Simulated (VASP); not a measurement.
Crystal: InTe.

```
CELL_PARAMETERS angstrom
0.00000 3.08000 3.08000
3.08000 0.00000 3.08000
3.08000 3.08000 0.00000
ATOMIC_POSITIONS crystal
Te 0.50000 0.50000 0.50000
In 0.00000 0.00000 0.00000
```

| Quantity | Value |
| --- | --- |
| Program | VASP 6.6.1 |
| Task | relaxation of cell and atoms |
| Functional | PBEsol |
| Dispersion | D3(BJ) |
| Potentials or basis | VASP PAW PBE potentials, release 64 (Te, In_d) |
| Cutoff | 600 eV |
| k mesh | 8 × 8 × 8 |
| Occupations | methfessel-paxton, width 0.025 eV |
| Spin | collinear spin, typed start |
| Starting moments | [0.5, 0.0] μB |

At the start: pressure -2.0 GPa; volume 29.22 Å³/atom.

**Question.** Where does the relaxation end?

**Answer.** Over 3 steps the energy falls by 7.7 meV/atom and the volume is 28.05 Å³/atom (-4.0 %); space group Fm-3m (No. 225, to 0.05 Å); moment 0.05 μB per cell.

Step by step:
```tsv
step	energy change (eV)	largest force (eV/Å)	pressure (GPa)	volume (Å³)
1	0.0000	0.0000	-2.00	58.44
2	-0.0138	0.0000	0.74	55.40
3	-0.0154	0.0000	0.03	56.10
```

Final structure:
```
Te In
1.0
     0.00000    3.03841    3.03841
     3.03841    0.00000    3.03841
     3.03841    3.03841    0.00000
Te In
1 1
Cartesian
  3.0384 3.0384 3.0384
  0.0000 0.0000 0.0000
```

Caveat: the PAW data sets were made with another functional, which shifts forces and pressure a little; pairwise dispersion overbinds metals, which lowers pressure and volume.

The PBEsol+D3(BJ) cell relaxation behind this (2 atoms in its input) took 64 s of wall time on one MPI rank of Intel Xeon 6975P-C (Granite Rapids). Command: `mpirun -np 1 vasp_std > vasp.out`. The host was shared, so the time is rough.
